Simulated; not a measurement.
TmI2:

```
CELL_PARAMETERS angstrom
4.09015 0.00000 0.00000
-2.04508 3.54217 0.00000
0.00000 0.00000 7.60927
ATOMIC_POSITIONS crystal
Tm 0.00000 0.00000 0.00000
I 0.33333 0.66667 0.24924
I 0.66667 0.33333 0.75076
```

The cell comes from a database or a generator and needn't be the stable form of this composition.

Alike in all runs: program unnamed; functional PBEsol; potentials or basis built-in PAW; cutoff 420 eV (not typed: the program's choice for these potentials); k mesh 8 × 8 × 4; occupations fermi-dirac, width 0.05 eV.

Starts and where they ended:

| start | free energy over the lowest (meV/atom) | net moment (μB) | site or absolute moments (μB) | gap |
| --- | --- | --- | --- | --- |
| collinear spin, random start of up to 0.47 μB | 0.0 | -1.02 | Tm -1.08; I +0.00 | none (metal or under the smearing width) |
| collinear spin, ferromagnetic start of up to 2 μB | 0.0 | 1.02 | Tm +1.08; I -0.00 | none (metal or under the smearing width) |
| collinear spin, ferromagnetic start of up to 3.5 μB | 0.0 | 1.02 | Tm +1.08; I -0.00 | none (metal or under the smearing width) |
| no spin polarisation | 66.2 | - | - | none (metal or under the smearing width) |

Allowing spin polarisation gains 66 meV/atom. A still lower state may exist.

Caveats: without U or exact exchange the f levels are misplaced, which can close gaps and shift moments and volumes; the magnetic or orbital state may not be the lowest (some runs); spin-orbit coupling is left out, which moves the levels of the heavy elements (some runs); an odd number of electrons without spin polarisation forces a metal (some runs); a magnetic or distorted state may lie lower (some runs).

Timing: 4 timed runs behind this (PBEsol single point; inputs of 3 atoms) took 5.5 to 40 s of wall time each, on 2 threads of Arm Neoverse V1. Launch command: `dft run input.yaml --threads 2 --pin off --max-ram 5632MiB --backend cpu --events-out ev --progress --plain --runs-dir out`. The hosts were shared, and the program was a development build.
